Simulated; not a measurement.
**From a trial cell to the properties of LaNi2Si2 (ThCr2Si2-type structure)**

**What was measured.** A cell as deposited of tetragonal LaNi2Si2 (space group I4/mmm), temperature not stated, from the Crystallography Open Database (1966), has a, c = 4.103, 9.698 Å and 16.33 Å³/atom.

Method: PBE, scalar-relativistic; collinear spin; PAW, 420 eV, 10×10×10 k-mesh, Gaussian smearing of 0.05 eV. The datasets are the program's generated set soft_2.

The start was a prototype's sites filled with these elements; the Crystallography Open Database holds the compound in this structure.

The first cell, 1 % over the database's volume:

```
CELL_PARAMETERS angstrom
-1.98916 1.98916 5.20925
1.98916 -1.98916 5.20925
1.98916 1.98916 -5.20925
ATOMIC_POSITIONS crystal
La 0.00000 0.00000 0.00000
Ni 0.75000 0.25000 0.50000
Ni 0.25000 0.75000 0.50000
Si 0.37400 0.37400 0.00000
Si 0.62600 0.62600 0.00000
```

Starting moments (μB, in the order of the atoms): 0.0, 0.8, 0.8, 0.0, 0.0.

The runs in order:

```
run  level    k-mesh                    kind  V (Å³/atom)  P (GPa)  E − E(final) (meV/atom)  gap on the mesh (eV)
  1    PBE  10×10×10  cell and atoms relaxed        16.44      0.0                      0.0                 metal
```

Cell and atoms are those of this level's equilibrium.

The final structure (symmetry read at 0.01 Å). It takes space group I4/mmm (No. 139, tetragonal). The conventional cell has a = 4.119 Å, b = 4.119 Å, c = 9.690 Å, α = 90.00°, β = 90.00°, γ = 90.00°. La (site symmetry 4/mmm) is surrounded by 8 Ni at 3.18 Å and 10 Si at 3.18 to 3.56 Å. Ni (site symmetry -4m2) has 4 Si at 2.35 Å as nearest neighbours. Around Si (site symmetry 4mm) lie 4 Ni at 2.35 Å and 1 Si at 2.58 Å. (Shells end 15 % past the nearest neighbour.)

None of 6 magnetic starts ended more than 0.5 meV/atom under the solution without spin polarisation. At the final geometry the gap, band path included, is zero (metallic) and no site carries a moment. The equation of state gives B0 = 118 GPa. Against the elements' standard states, run alike and uncorrected, the formation energy is -0.78 eV/atom. The runs in the table took roughly 6 core-minutes.

**What lies behind the numbers.**

With 55 valence electrons in the calculation's cell and no magnetic order, the bands, two electrons each, can't all be full or empty: band theory demands a metal. (Only strong correlation, outside this picture, could make a Mott insulator of it.)

**Comparison.** The computed cell (4.119, 9.690 Å, 16.44 Å³/atom) differs from the database's by +0.7 % in volume, about +0.2 % in length. PBE usually overestimates volumes by a few per cent.

No spin–orbit coupling, a notable omission for heavy elements.

Hardware used for the timed runs behind this: 4 threads of Arm Neoverse V1. The hosts were shared, and the program was a development build.
